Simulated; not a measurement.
## Fe under changes of volume

One of the cells (12.415 Å³/atom); the others are scaled copies at fixed shape and fractional positions:

```
Fe
1.0
     2.43137    0.00000    0.00000
     1.20921    2.37429    0.00000
     0.00731   -0.00016    4.30139
Fe
2
Direct
  0.13700 0.22948 0.25000
  0.86300 0.77052 0.75000
```

This isn't the form of Fe at room conditions, which is bcc.

```yaml
Program: an electronic-structure code
Functional: LDA
Potentials_or_basis: all-electron LAPW, scalar-relativistic
Cutoff: 323 eV (chosen from the basis error)
Basis_error_allowed: 0.001 eV/atom
k_mesh: 12 × 11 × 6
Occupations: fermi-dirac, width 0.05 eV
Spin: collinear spin, ferromagnetic start
Starting_moments: "[3.0, 3.0] μB"
```

```csv
volume (Å³/atom),energy over the lowest point (meV/atom),pressure (GPa),moment (μB per cell),largest force (eV/Å)
11.685,0.00,-15.7,4.64,0.087
11.929,25.46,-18.1,4.76,0.084
12.172,54.44,-20.3,4.86,0.082
12.415,86.69,-22.2,4.95,0.079
12.659,121.86,-23.9,5.04,0.076
12.902,?,?,?,?
```

Q: What does the run at 12.902 Å³/atom give?

A: Energy over the lowest point 159.25 meV/atom; pressure -25.2 GPa; moment 5.13 μB per cell; largest force 0.073 eV/Å.

Worked out: A Birch-Murnaghan fit of order 3 (a polynomial in V^(-2/3)) to the other rows has no minimum within the range. It gives 159.37 meV/atom at 12.902 Å³/atom, against the run's 159.25, and -dE/dV = -25.5 GPa, against -25.2. A parabola through the other rows of the moment, of slope 0.284 μB per Å³/atom there, extrapolates to 5.11 μB, against the run's 5.13.

Energies are extrapolated to zero smearing.

Time and hardware: 6 timed runs behind this (LDA single point; inputs of 2 atoms) took 66 to 73 s of wall time each (median 67 s), on 2 threads of Arm Neoverse V2. Launch command: `dft run input.yaml --threads 2 --pin off --max-ram 6144MiB --backend cpu --events-out ev --progress --plain --runs-dir out`. The hosts were shared, so the times are rough. The program was a development build.
